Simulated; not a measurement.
# CdS: the effect of functional

The system is CdS.

```
CELL_PARAMETERS angstrom
4.17418 0.00000 0.00000
-2.08709 3.61495 0.00000
0.00000 0.00000 5.68569
ATOMIC_POSITIONS crystal
Cd 0.00000 0.00000 0.44269
S 0.66667 0.33333 0.43431
```

Measurements of this composition are mostly on another form, of space group No. 186.

The cell isn't the ideal one: volume scaled by 0.94.

Alike in all runs:

| Item | Value |
| --- | --- |
| Program | unnamed code |
| Task | single point |
| Potentials or basis | all-electron LAPW, scalar-relativistic |
| Basis error allowed | 0.001 eV/atom |
| k mesh | 7 × 7 × 5 |
| Occupations | fermi-dirac, width 0.05 eV |
| Spin | no spin polarisation |

Task: One run gave: gap on the mesh 1.36 eV; pressure -0.8 GPa. Which functional did it use?
A. LDA
B. PBEsol
C. r2SCAN

Result: A.

```csv
functional,cutoff,gap on the mesh (eV),pressure (GPa)
LDA,276 eV (chosen from the basis error),1.36,-0.8
PBEsol,275 eV (chosen from the basis error),1.52,0.3
r2SCAN,275 eV (chosen from the basis error),2.01,1.1
```

Caveats: an odd mesh through Γ misses points on the zone boundary, where band edges often lie.

Wall-clock times with 2 atoms in the input: LDA single point, 39 s; PBEsol single point, 40 s; r2SCAN single point, 53 s. They ran on one thread of Arm Neoverse N1. The times give a sense of scale, and aren't a controlled comparison. The hosts were shared, so the times are rough. The program was a development build.
